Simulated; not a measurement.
# TiCd (P4/nmm): equation of state

Aim: energy against volume of TiCd in PBE, for its equilibrium volume and stiffness.

Program: an electronic-structure code. These are calculated values, not measurements. Logs are shortened: lines on timing, memory, paths and dates and some standing lists are left out, and cuts for length are marked.

## 1. Starting point

Symmetry: P4/nmm, No. 129, tetragonal system. Conventional cell: a = 2.904 Å, b = 2.904 Å, c = 8.954 Å, α = 90.00°, β = 90.00°, γ = 90.00°. Around Cd (site symmetry 4mm) lie 8 Cd at 2.90 to 3.10 Å and 4 Ti at 3.12 Å. Ti (site symmetry 4mm) is surrounded by 8 Ti at 2.82 to 2.90 Å and 4 Cd at 3.12 Å.

## 2. Single point, PBE, 17.75 Å³/atom (volume scaled by 0.94)

input.yaml reads:

```yaml
crystal:
  lattice:
    - [2.8447180597, 0.0, 0.0]
    - [0.0, 2.8447180597, 0.0]
    - [0.0, 0.0, 8.7712140174]
  atoms:
    - { symbol: Cd, position: [0.5, 0.0, 0.87] }
    - { symbol: Cd, position: [0.0, 0.5, 0.13] }
    - { symbol: Ti, position: [0.5, 0.0, 0.392] }
    - { symbol: Ti, position: [0.0, 0.5, 0.608] }
hamiltonian:
  xc: pbe
  pseudopotentials: { kind: paw }
kpoints:
  mp_grid: { grid: [9, 9, 3] }
scf:
  occupations: { method: fermi_dirac, width: 0.05 }
output:
  forces: true
  stress: true
  eigenvalues: true
```

Potentials or basis: built-in PAW.

Run with:

```sh
$ dft run input.yaml --threads 2 --pin off --max-ram 5120MiB --backend cpu --events-out ev --progress --plain --runs-dir out
```

The program printed:

```text
Warning: RAYON_NUM_THREADS=2 ignored (pool sized by the plan → 2); use --threads N
Engine: dft, x86_64-unknown-linux-gnu
Pseudopotentials: kind: paw
Pseudopotential: Cd, paw, valence charge 20, recommended cutoff 420 eV (normal), Cd.paw
Pseudopotential: Ti, paw, valence charge 12, recommended cutoff 420 eV (normal), Ti.paw
Functional definition: PBE
  parameter kappa = 0.804
  parameter beta = 0.06672455060314922
  exchange = pbe_x(kappa = kappa, mu = beta*pi^2/3)
  correlation = pbe_c(beta = beta)
Crystal: 4 atoms, lattice volume = 70.980 Å³
Basis set: ecut = 420 eV, 1369 PW (Γ), exchange–correlation on 40×40×120 points (8 copies of the dense FFT grid, shifted against one another)
Bands: 39, of which v1, the nominal top of the filled ones, is band 32 counted from 1 (31 counted from 0)
Symmetry: 16 space group operations
Space group: P4/nmm (ITA 129), of the structure as read, at distance tolerance 4.1e-5 Å
k-points: 30 of 243
Non-local potential: Cd, projectors of the file, l = 0: 3, l = 1: 2, l = 2: 2, l = 3: 1
Non-local potential: Ti, projectors of the file, l = 0: 3, l = 1: 2, l = 2: 3, l = 3: 1
PAW form: soft (Blöchl's): semilocal exchange-correlation on the pseudo side does not see the compensation charge
PAW one-centre angular grid: Cd, 590 points (default); XC on 64 Gauss nodes
PAW one-centre angular grid: Ti, 590 points (default); XC on 64 Gauss nodes
Initial density: superposition of atomic densities (neutral atoms: chi_scale 0, normalization atom), corrected by the library's trained network
Initial wavefunctions: pseudopotential atomic-orbital guess
Functional: x = pbe(κ = 0.804, μ = 0.2195149727645171), c = pbe(β = 0.06672455060314922)
SCF iter   1: F=—  HF=-21508.358903 eV  |F-HF|=—  |Δ(HF+E_count)|=         —  Δρ=5.19e-3  dr2=2.51e-2  ethr=1.77e-3  ⟨swp⟩=4.9  Hψ=3667  notcnv=0
preconditioner: auto → Kerker (q_TF=auto, 2.682 Å⁻¹)  [metal: Δε(μ)=0.056 eV  Ē_g=8.282 eV  σ=0.050 eV  W_gap=0.26  n_scr=26 (ndim 8)  ℏωp=24.9 eV  f_vac=0.000  D(μ)=3.04/eV (n_scr^D=26)]
SCF iter   2: F=—  HF=-21508.358269 eV  |F-HF|=—  |Δ(HF+E_count)|=   6.34e-4  Δρ=2.92e-3  dr2=8.02e-3  ethr=3.92e-5  ⟨swp⟩=1.7  Hψ=1460  notcnv=0
SCF iter   3: F=—  HF=-21508.357914 eV  |F-HF|=—  |Δ(HF+E_count)|=   3.55e-4  Δρ=6.34e-4  dr2=5.72e-4  ethr=1.25e-5  ⟨swp⟩=2.0  Hψ=1301  notcnv=0
SCF iter   4: F=—  HF=-21508.357852 eV  |F-HF|=—  |Δ(HF+E_count)|=   6.19e-5  Δρ=1.96e-4  dr2=3.52e-5  ethr=8.94e-7  ⟨swp⟩=2.0  Hψ=1420  notcnv=0
SCF iter   5: F=—  HF=-21508.357758 eV  |F-HF|=—  |Δ(HF+E_count)|=   9.41e-5  Δρ=5.86e-5  dr2=3.39e-6  ethr=5.50e-8  ⟨swp⟩=2.0  Hψ=1628  notcnv=0
SCF iter   6: F=—  HF=-21508.357758 eV  |F-HF|=—  |Δ(HF+E_count)|=   1.45e-7  Δρ=1.75e-5  dr2=7.02e-7  ethr=5.30e-9  ⟨swp⟩=3.0  Hψ=2091  notcnv=0
SCF iter   7: F=-21508.357758 eV  HF=-21508.357758 eV  |F-HF|=1.37e-8  |Δ(HF+E_count)|=   3.12e-8  Δρ=3.85e-6  dr2=2.16e-8  ethr=1.56e-10  ⟨swp⟩=3.4  Hψ=3609  notcnv=0
SCF 1 converged in 7 iterations: F = -21508.357758 eV  dr2 = 2.16e-8
SCF converged after 7 iterations
Free energy (F): -21508.357758 eV
Harris-Foulkes:  -21508.357758 eV  (|F-HF|=1.37e-8)
Internal energy: -21508.334752 eV  (E = F + TS)
E sigma→0 (E₀):  -21508.346255 eV
Entropy (-TS):   -0.023006 eV (-5.751 meV/atom)
Fermi energy:    15.759298 eV
--- Per-component energies (eV) ---
  E_band       = -1008.313198
  E_kinetic    = 1558.710771
  E_local      = -7748.670135  (includes V_loc(G=0)·N_el)
  E_nonlocal   = 79.295141
  E_hartree    = 3604.820081
  E_xc         = -552.453554
  E_vxc        = -692.746445  (∫ρ·V_xc dr)
  E_paw        = -10257.211767  (= ΣΔE_a)
  E_vpaw       = -1414.549310  (= ΣTr[D̂ρ^β])
  E_aug_tail   = 0.000279  (compensation charges beyond the density's cutoff)
  E_ewald      = -8192.825568
  E_smearing   = -0.023006  (= −TS)
  E_closure    = -0.000000  (closes the sum)
  Σ components = -21508.357758   (vs F -21508.357758, Δ=0.00e0)
--- Forces (eV/Å), atoms counted from 1 ---
  atom   1  Cd     0.00000000     0.00000000    -0.28625353
  atom   2  Cd     0.00000000     0.00000000     0.28625353
  atom   3  Ti    -0.00000000     0.00000000    -0.37585795
  atom   4  Ti     0.00000000     0.00000000     0.37585795
  max |Σ_I F_I| component: 1.11e-16 eV/Å
--- Stress (GPa, compression-positive) ---
        7.858658       0.000000       0.000000
        0.000000       7.858658       0.000000
        0.000000       0.000000       8.590271
  P = ⅓ Tr σ = 8.1025 GPa (81.025 kbar)
--- Band table (eV; the first three rows and the last of 30) ---
  k-point 0: bands = ["-87.3719", "-87.3690", "-48.4008", "-48.4006", "-48.4006", "-48.3919", "-48.3919", "-48.3717", "-41.0796", "-40.9360", "-17.4920", "-17.1553", "-17.1553", "-17.0438", "-16.9585", "-16.9585", "5.4794", "5.7653", "5.7964", "6.2526", "6.8234", "6.8234", "6.9463", "7.3204", "7.3480", "7.3480", "7.4599", "9.7167", "10.7269", "13.6705", "14.1146", "15.4039", "15.7811", "17.0003", "17.0003", "17.9981", "18.3618", "18.7235", "18.7235"]
  k-point 1: bands = ["-87.3720", "-87.3690", "-48.4008", "-48.4006", "-48.4006", "-48.3919", "-48.3919", "-48.3717", "-41.0796", "-40.9360", "-17.4920", "-17.1553", "-17.1553", "-17.0438", "-16.9585", "-16.9585", "5.4795", "5.7669", "5.7962", "6.2549", "6.8235", "6.8235", "7.0212", "7.3204", "7.3478", "7.3478", "7.4599", "9.1115", "11.7951", "13.3303", "14.1154", "14.8841", "15.7799", "17.0095", "17.0095", "17.9109", "18.3618", "18.7025", "18.7025"]
  k-point 2: bands = ["-87.3714", "-87.3686", "-48.4082", "-48.4030", "-48.3998", "-48.3959", "-48.3916", "-48.3716", "-41.0691", "-40.9341", "-17.4846", "-17.2325", "-17.1449", "-17.0203", "-17.0055", "-16.9599", "5.5608", "5.8663", "5.8820", "6.4149", "6.7213", "6.8391", "6.9449", "7.2168", "7.3507", "7.3838", "7.3957", "9.9436", "11.0599", "13.8514", "14.2455", "15.4225", "15.9444", "16.8599", "17.0241", "17.5970", "18.0386", "18.8967", "18.9561"]
  k-point 29: bands = ["-87.3623", "-87.3623", "-48.4594", "-48.4593", "-48.4469", "-48.4465", "-48.3763", "-48.3754", "-40.9078", "-40.9033", "-17.5878", "-17.5856", "-17.2955", "-17.2676", "-17.1720", "-17.1444", "5.7439", "5.7457", "5.9235", "5.9280", "6.8375", "6.8658", "7.1968", "7.1978", "7.7772", "7.8055", "13.4367", "13.5201", "14.3042", "14.4526", "14.9643", "15.7394", "17.2832", "17.8668", "17.9467", "18.0007", "18.8574", "19.1102", "19.5082"]
```

It took 2.9 s on 2 threads of Intel Xeon at 2.70GHz, shared host; peak memory 0.41 GiB.

Results:

```
Free energy            : -21508.3578 eV
Pressure               : 8.1 GPa
Largest force          : 0.376 eV/Å
Band gap on the k mesh : none (metal or under the smearing width)
```

## 3. Single point, PBE, 18.12 Å³/atom (volume scaled by 0.96)

Edit input.yaml of step 2 so:

```diff
@@ -2,5 +2,5 @@
   lattice:
-    - [2.8447180597, 0.0, 0.0]
-    - [0.0, 2.8447180597, 0.0]
-    - [0.0, 0.0, 8.7712140174]
+    - [2.8647519455, 0.0, 0.0]
+    - [0.0, 2.8647519455, 0.0]
+    - [0.0, 0.0, 8.8329851654]
   atoms:
@@ -21 +21,5 @@
   eigenvalues: true
+  write_density: true
+  write_potential: true
+  elf: true
+  volumetric_format: npy
```

Potentials or basis: built-in PAW.

Run with:

```sh
$ dft run input.yaml --threads 2 --pin off --max-ram 5120MiB --backend cpu --events-out ev --progress --plain --runs-dir out
```

Wall time 4.7 s (2 threads of Intel Xeon at 2.70GHz, shared host); peak memory 0.42 GiB.

Results (log left out):

| Item | Value |
| --- | --- |
| Free energy | -21508.4222 eV |
| Pressure | 5.6 GPa |
| Largest force | 0.285 eV/Å |
| Band gap on the k mesh | none (metal or under the smearing width) |

## 4. Single point, PBE, 18.50 Å³/atom (volume scaled by 0.98)

Edit input.yaml of step 3 so:

```diff
@@ -2,5 +2,5 @@
   lattice:
-    - [2.8647519455, 0.0, 0.0]
-    - [0.0, 2.8647519455, 0.0]
-    - [0.0, 0.0, 8.8329851654]
+    - [2.8845094799, 0.0, 0.0]
+    - [0.0, 2.8845094799, 0.0]
+    - [0.0, 0.0, 8.8939042295]
   atoms:
@@ -21,5 +21 @@
   eigenvalues: true
-  write_density: true
-  write_potential: true
-  elf: true
-  volumetric_format: npy
```

Run with:

```sh
$ dft run input.yaml --threads 2 --pin off --max-ram 5120MiB --backend cpu --events-out ev --progress --plain --runs-dir out
```

Run time: 2.6 s. Hardware: 2 threads of Intel Xeon at 2.70GHz, shared host; peak memory 0.41 GiB.

It converged, with:

- Free energy: -21508.4645 eV
- Pressure: 3.4 GPa
- Largest force: 0.284 eV/Å
- Band gap on the k mesh: none (metal or under the smearing width)

## 5. Single point, PBE, 18.88 Å³/atom

Edit input.yaml of step 4 so:

```diff
@@ -2,5 +2,5 @@
   lattice:
-    - [2.8845094799, 0.0, 0.0]
-    - [0.0, 2.8845094799, 0.0]
-    - [0.0, 0.0, 8.8939042295]
+    - [2.904, 0.0, 0.0]
+    - [0.0, 2.904, 0.0]
+    - [0.0, 0.0, 8.954]
   atoms:
@@ -21 +21,5 @@
   eigenvalues: true
+  write_density: true
+  write_potential: true
+  elf: true
+  volumetric_format: npy
```

Run with:

```sh
$ dft run input.yaml --threads 2 --pin off --max-ram 5120MiB --backend cpu --events-out ev --progress --plain --runs-dir out
```

Run time: 3.3 s. Hardware: 2 threads of Intel Xeon at 2.70GHz, shared host; peak memory 0.42 GiB.

Results (log left out):

| Property | Result |
| --- | --- |
| Free energy | -21508.4868 eV |
| Pressure | 1.4 GPa |
| Largest force | 0.284 eV/Å |
| Band gap on the k mesh | none (metal or under the smearing width) |

## 6. Single point, PBE, 19.26 Å³/atom (volume scaled by 1.02)

Edit input.yaml of step 5 so:

```diff
@@ -2,5 +2,5 @@
   lattice:
-    - [2.904, 0.0, 0.0]
-    - [0.0, 2.904, 0.0]
-    - [0.0, 0.0, 8.954]
+    - [2.9232323486, 0.0, 0.0]
+    - [0.0, 2.9232323486, 0.0]
+    - [0.0, 0.0, 9.0132997414]
   atoms:
@@ -21,5 +21 @@
   eigenvalues: true
-  write_density: true
-  write_potential: true
-  elf: true
-  volumetric_format: npy
```

Potentials or basis: built-in PAW.

Run with:

```sh
$ dft run input.yaml --threads 2 --pin off --max-ram 5120MiB --backend cpu --events-out ev --progress --plain --runs-dir out
```

Run time: 2.3 s. Hardware: 2 threads of Intel Xeon at 2.70GHz, shared host; peak memory 0.42 GiB.

It converged, with:

```
Free energy            : -21508.4913 eV
Pressure               : -0.4 GPa
Largest force          : 0.285 eV/Å
Band gap on the k mesh : none (metal or under the smearing width)
```

## 7. Single point, PBE, 19.63 Å³/atom (volume scaled by 1.04)

Edit input.yaml of step 6 so:

```diff
@@ -2,5 +2,5 @@
   lattice:
-    - [2.9232323486, 0.0, 0.0]
-    - [0.0, 2.9232323486, 0.0]
-    - [0.0, 0.0, 9.0132997414]
+    - [2.9422149087, 0.0, 0.0]
+    - [0.0, 2.9422149087, 0.0]
+    - [0.0, 0.0, 9.0718293018]
   atoms:
```

Potentials or basis: built-in PAW.

Run with:

```sh
$ dft run input.yaml --threads 2 --pin off --max-ram 5120MiB --backend cpu --events-out ev --progress --plain --runs-dir out
```

The program printed:

```text
Warning: RAYON_NUM_THREADS=2 ignored (pool sized by the plan → 2); use --threads N
[... 9 set-up lines as earlier in the session ...]
Crystal: 4 atoms, lattice volume = 78.531 Å³
Basis set: ecut = 420 eV, 1507 PW (Γ), exchange–correlation on 40×40×128 points (8 copies of the dense FFT grid, shifted against one another)
Bands: 39, of which v1, the nominal top of the filled ones, is band 32 counted from 1 (31 counted from 0)
[... 1 set-up line as earlier in the session ...]
Space group: P4/nmm (ITA 129), of the structure as read, at distance tolerance 4.3e-5 Å
k-points: 30 of 243
[... 34 lines left out ...]
  E_vpaw       = -1415.138505  (= ΣTr[D̂ρ^β])
  E_aug_tail   = 0.000276  (compensation charges beyond the density's cutoff)
  E_ewald      = -7921.338032
  E_smearing   = -0.025461  (= −TS)
  E_closure    = -0.000000  (closes the sum)
  Σ components = -21508.479796   (vs F -21508.479796, Δ=0.00e0)
--- Forces (eV/Å), atoms counted from 1 ---
  atom   1  Cd     0.00000000     0.00000000    -0.28567758
  atom   2  Cd    -0.00000000     0.00000000     0.28567758
  atom   3  Ti     0.00000000     0.00000000     0.06690202
  atom   4  Ti     0.00000000     0.00000000    -0.06690202
  max |Σ_I F_I| component: 6.51e-19 eV/Å
--- Stress (GPa, compression-positive) ---
       -2.274454      -0.000000      -0.000000
       -0.000000      -2.274454      -0.000000
       -0.000000      -0.000000      -1.487104
  P = ⅓ Tr σ = -2.0120 GPa (-20.120 kbar)
--- Band table (eV; the first three rows and the last of 30) ---
  k-point 0: bands = ["-88.9847", "-88.9831", "-50.0218", "-50.0218", "-50.0162", "-50.0162", "-50.0123", "-49.9939", "-43.0876", "-42.9917", "-19.4404", "-19.2063", "-19.2063", "-19.1129", "-19.0617", "-19.0617", "4.1155", "4.3703", "4.3904", "4.8366", "5.2159", "5.2159", "5.6130", "5.6397", "5.6397", "5.6818", "5.7261", "8.2205", "9.0949", "12.0436", "12.5001", "13.5865", "13.9653", "15.0342", "15.0342", "15.8865", "16.2142", "16.5352", "16.5352"]
  k-point 1: bands = ["-88.9847", "-88.9831", "-50.0218", "-50.0218", "-50.0162", "-50.0162", "-50.0123", "-49.9939", "-43.0876", "-42.9917", "-19.4404", "-19.2063", "-19.2063", "-19.1129", "-19.0617", "-19.0617", "4.1157", "4.3702", "4.3914", "4.8354", "5.2160", "5.2160", "5.6130", "5.6396", "5.6396", "5.7261", "5.7591", "7.6344", "10.1473", "11.5781", "12.5006", "13.1869", "13.9646", "15.0408", "15.0408", "15.8125", "16.2143", "16.5205", "16.5205"]
  k-point 2: bands = ["-88.9844", "-88.9828", "-50.0267", "-50.0217", "-50.0212", "-50.0160", "-50.0109", "-49.9939", "-43.0806", "-42.9904", "-19.4352", "-19.2597", "-19.1988", "-19.0981", "-19.0950", "-19.0628", "4.1855", "4.4326", "4.4821", "4.9274", "5.1372", "5.2286", "5.4555", "5.5311", "5.6671", "5.6749", "5.9414", "8.4335", "9.3845", "12.2108", "12.6058", "13.6119", "14.0983", "14.9105", "15.0545", "15.5529", "15.9386", "16.6819", "16.7333"]
  k-point 29: bands = ["-88.9791", "-88.9791", "-50.0602", "-50.0601", "-50.0523", "-50.0520", "-49.9968", "-49.9963", "-42.9735", "-42.9706", "-19.5175", "-19.5162", "-19.3051", "-19.2859", "-19.2102", "-19.1909", "4.3605", "4.3622", "4.4975", "4.5004", "5.2358", "5.2581", "5.5287", "5.5290", "5.9928", "6.0135", "11.8566", "11.9404", "12.6463", "12.7815", "13.2234", "13.9656", "15.2626", "15.7983", "15.8527", "15.8958", "16.6618", "16.9065", "17.2056"]
```

Run time: 2.7 s. Hardware: 2 threads of Intel Xeon at 2.70GHz, shared host; peak memory 0.42 GiB.

What came out:

| Item | Value |
| --- | --- |
| Free energy | -21508.4798 eV |
| Pressure | -2.0 GPa |
| Largest force | 0.286 eV/Å |
| Band gap on the k mesh | none (metal or under the smearing width) |

## 8. Single point, PBE, 20.01 Å³/atom (volume scaled by 1.06)

Edit input.yaml of step 7 so:

```diff
@@ -2,5 +2,5 @@
   lattice:
-    - [2.9422149087, 0.0, 0.0]
-    - [0.0, 2.9422149087, 0.0]
-    - [0.0, 0.0, 9.0718293018]
+    - [2.9609556363, 0.0, 0.0]
+    - [0.0, 2.9609556363, 0.0]
+    - [0.0, 0.0, 9.129613212]
   atoms:
```

Run with:

```sh
$ dft run input.yaml --threads 2 --pin off --max-ram 5120MiB --backend cpu --events-out ev --progress --plain --runs-dir out
```

Wall time 3.2 s (2 threads of Intel Xeon at 2.70GHz, shared host); peak memory 0.41 GiB.

Results (log left out):

```yaml
Free_energy: -21508.4539 eV
Pressure: -3.5 GPa
Largest_force: 0.287 eV/Å
Band_gap_on_the_k_mesh: none (metal or under the smearing width)
```

## 9. Equation of state, PBE

Potentials or basis: built-in PAW.

This step only gathers the single runs of the series.

What came out:

```yaml
Equilibrium_volume: 19.17 Å³/atom
Bulk_modulus_at_fixed_shape_and_positions: 88 GPa
Pressure_derivative_of_the_bulk_modulus: 4.5
```

Energy against volume, from the lowest point:
| volume (Å³/atom) | energy (meV/atom) |
| --- | --- |
| 17.745 | 33.39 |
| 18.123 | 17.28 |
| 18.500 | 6.71 |
| 18.878 | 1.12 |
| 19.255 | 0.00 |
| 19.633 | 2.88 |
| 20.010 | 9.35 |

Caveat: the cell was scaled at fixed shape and fractional positions, which overstates the stiffness of a crystal with free parameters, most of all of layers and chains.
